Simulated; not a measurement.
Debugging a charge-density difference against the sublattices of CaB₂, space group P6/mmm (Python API).

The script, `cab2_drho.py`:
```python
'''Density difference of CaB2 against its sublattices.'''

import dft as az
import numpy as np

vectors0 = np.array([
    [3.22643, 0.0, 0.0],
    [-1.613215, 2.794171, 0.0],
    [0.0, 0.0, 4.067392],
])
sites = [
    ('Ca', (0.0, 0.0, 0.0)),
    ('B', (1 / 3, 2 / 3, 0.5)),
    ('B', (2 / 3, 1 / 3, 0.5)),
]


def on_lattice(cell):
    crystal = az.Crystal(lattice=az.Lattice.of(cell))
    for symbol, position in sites:
        crystal = crystal.atom(symbol, position)
    return crystal

# one cutoff and one grid for all runs, so that the fields can be subtracted
def solve(crystal):
    return (
        crystal.calculation()
        .functional(az.Functional.PBESOL)
        .occupations('fixed')
        .scf(tolerance=1e-09, max_iterations=55)
        .basis(460, grid_basis='typed')
        .kpoints(10, 10, 7)
        .density()
        .run(threads=1)
    )


whole = solve(on_lattice(vectors0))
difference = whole.density().channels[0].density_e_per_ang3.copy()
binding = whole.report['free_energy_ev']
for element in ['Ca', 'B']:
    part = az.Crystal(lattice=az.Lattice.of(vectors0))
    for symbol, position in sites:
        if symbol == element:
            part = part.atom(symbol, position)
    alone = solve(part)
    difference -= alone.density().channels[0].density_e_per_ang3
    binding -= alone.report['free_energy_ev']
    print(f'{element} sublattice: {alone.report["n_electrons"]:g} electrons, {alone.report["n_iterations"]} iterations')

voxel = abs(np.linalg.det(vectors0)) / difference.size
print(f'energy of the crystal less its unpolarised sublattices: {binding / len(sites):.4f} eV/atom')
print(f'net charge of the difference {difference.sum() * voxel:.5f} e, charge rearranged {0.5 * np.abs(difference).sum() * voxel:.3f} e')
print(f'extremes {difference.min():.4f} and {difference.max():.4f} e/A^3')
for (symbol, position) in sites:
    index = tuple(int(round(p * n)) % n for p, n in zip(position, difference.shape))
    print(f'  change of the pseudo-density at the grid point nearest {symbol}: {difference[index]:+.4f} e/A^3')
profile = difference.mean(axis=(0, 1))
print('planar mean along the third vector:', np.round(profile[:: max(len(profile) // 12, 1)], 4))
```

Output of `python cab2_drho.py`:
```text
RunWarning: iter 1: σ=0 fill of 8 bands saw a band overlap (occupied 10.1456 eV > unoccupied 8.5176 eV) — on an unconverged iterate often a transient of an unconverged empty band; one that stands at the close is told there (band_overlap_at_count); if the run fails to converge, the spectrum is likely genuinely metallic [...]
RunWarning: a fill by count may have filled part of one level: at k-index 0 the highest filled band, 9.752928 eV, and the lowest empty band, 9.752928 eV, stand 1.776e-14 eV apart, within the solve's uncertainty, 3.162e-5 eV. If they are one level, whatever splits it, however little, can move the result. A smearing [...]
RunWarning: the bands overlap at the fill by count (8 filled at each k-point of a channel): the highest filled level, 10.348263 eV at k-index 3, stands 1.8442 eV over the lowest empty one, 8.504107 eV at k-index 23, so that a fill of the lowest levels lies lower and no gap is reported. A metal, or a carrier in a [...]
Ca sublattice: 10 electrons, 7 iterations
B sublattice: 6 electrons, 6 iterations
energy of the crystal less its unpolarised sublattices: -1.6562 eV/atom
net charge of the difference -0.00000 e, charge rearranged 0.415 e
extremes -0.0735 and 0.1242 e/A^3
  change of the pseudo-density at the grid point nearest Ca: -0.0383 e/A^3
  change of the pseudo-density at the grid point nearest B: -0.0531 e/A^3
  change of the pseudo-density at the grid point nearest B: -0.0531 e/A^3
planar mean along the third vector: [-0.0315 -0.0231 -0.0059  0.0137  0.0289  0.0296  0.0068 -0.0342 -0.0342
  0.0068  0.0296  0.0289  0.0137 -0.0059 -0.0231]
```
(Warnings from the package without file and line, shortened, repeats left out.)

No error stopped it. What is wrong with the input all the same?

The fault: fixed occupations, though the bands overlap at this level of theory. The correction:

```diff
--- before
+++ after
@@ -28,3 +28,3 @@
         .functional(az.Functional.PBESOL)
-        .occupations('fixed')
+        .occupations(az.OccupationsMethod.COLD)
         .scf(tolerance=1e-09, max_iterations=55)
```

With that change:

`python cab2_drho.py` gives:
```text
Ca sublattice: 10 electrons, 9 iterations
B sublattice: 6 electrons, 6 iterations
energy of the crystal less its unpolarised sublattices: -1.5801 eV/atom
net charge of the difference -0.00000 e, charge rearranged 0.449 e
extremes -0.0801 and 0.1388 e/A^3
  change of the pseudo-density at the grid point nearest Ca: -0.0411 e/A^3
  change of the pseudo-density at the grid point nearest B: -0.0522 e/A^3
  change of the pseudo-density at the grid point nearest B: -0.0522 e/A^3
planar mean along the third vector: [-0.0306 -0.0225 -0.0049  0.0152  0.0302  0.0301  0.0057 -0.0385 -0.0385
  0.0057  0.0301  0.0302  0.0152 -0.0049 -0.0225]
```

What to keep in mind:
- The mesh is modest for a metal, so energies can be off by several to tens of meV an atom and pressures by half a GPa or more; differences at equal mesh fare better.
- Grid values close to the nuclei reflect the PAW or pseudopotential construction, not the all-electron fields.
- This cell is a computed structure, which may not be the phase found in nature.
- Charge moved counts every rearrangement, bonding and polarisation too, and is no transfer between atoms; the bare sublattices are artificial references. Values near the nuclei depend on the potentials.
- Timing: 3.5 s on 1 thread of Arm Neoverse V2, with other jobs on the host, peak memory 0.36 GiB.
